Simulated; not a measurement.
AlO2H in 2 structures

2 cells of AlO2H were relaxed with r2SCAN+rVV10. The values are computed, spin-unpolarised, and not measurements.

- database Cmc2_1 (8 atoms): space group Cmc2_1 (No. 36), orthorhombic; a = 2.860 Å, b = 11.984 Å, c = 3.696 Å in the conventional setting, 7.92 Å³ an atom. Al has 6 O at 1.88–1.94 Å; H has 1 O at 0.99 Å; O has 4 Al at 1.88–1.94 Å; O has 1 H at 0.99 Å and 2 Al at 1.89 Å.
- database Pmmn (8 atoms): the symmetry is Pmmn (No. 59, orthorhombic); a = 2.878 Å, b = 3.719 Å, c = 5.941 Å in the conventional setting, 7.95 Å³ an atom. Around Al lie 6 O at 1.87–1.93 Å; around H lie 1 O at 0.96 Å; around O lie 4 Al at 1.89–1.93 Å; around O lie 1 H at 0.96 Å and 2 Al at 1.87 Å.

Energies are counted from the lowest cell, each relaxed with the functional named (k spacing about 0.3 1/Å); gaps are on the r2SCAN+rVV10 cells (d direct, i indirect).

| structure | space group | volume (Å³/atom) | E, r2SCAN+rVV10 (meV/atom) | gap, r2SCAN (eV) | gap, HSE06 (eV) | gap, PBE0 (eV) |
| --- | --- | --- | --- | --- | --- | --- |
| database Cmc2_1 (8 atoms) | Cmc2_1 | 7.92 | 0 | 6.24 i (Y → Γ) | 7.34 i (Γ–Y (0.96) → Γ) | 8.09 i (Γ–Y (0.96) → Γ) |
| database Pmmn (8 atoms) | Pmmn | 7.95 | 37 | 5.93 d (Γ) | 6.99 d (Γ) | 7.74 d (Γ) |

Among these cells the lowest with r2SCAN+rVV10 is database Cmc2_1 (8 atoms), 37 meV an atom below the next, database Pmmn (8 atoms). Other structures, not computed here, could lie lower.

Against database Cmc2_1 (8 atoms) (HSE06 gap 7.34 eV): database Pmmn (8 atoms) -0.35 eV at +0.4 % volume.

Where an edge lies off the special points, it is a point of the mesh or the k point where a search put PBE's edge or least direct gap, reused for the other functionals, whose own edges may lie a little apart.

The meshes of the hybrids are coarse, so their gaps aren't converged to the digits shown.

Run times: 13 timed runs behind this (inputs of 8 atoms) took 5 to 90 s of wall time each (median 61 s), on 4 threads of Arm Neoverse N1 or Arm Neoverse V1. Of these: PBE band structure (2 runs), 5 to 11 s each; r2SCAN single point (2 runs), 10 to 16 s each; r2SCAN+rVV10 relaxation (2 runs), 55 to 61 s each; HSE06 single point (2 runs), 82 to 90 s each; PBE0 single point (2 runs), 86 to 87 s each. This isn't a like-for-like benchmark. The hosts were shared, so the times are rough. The program was a development build.
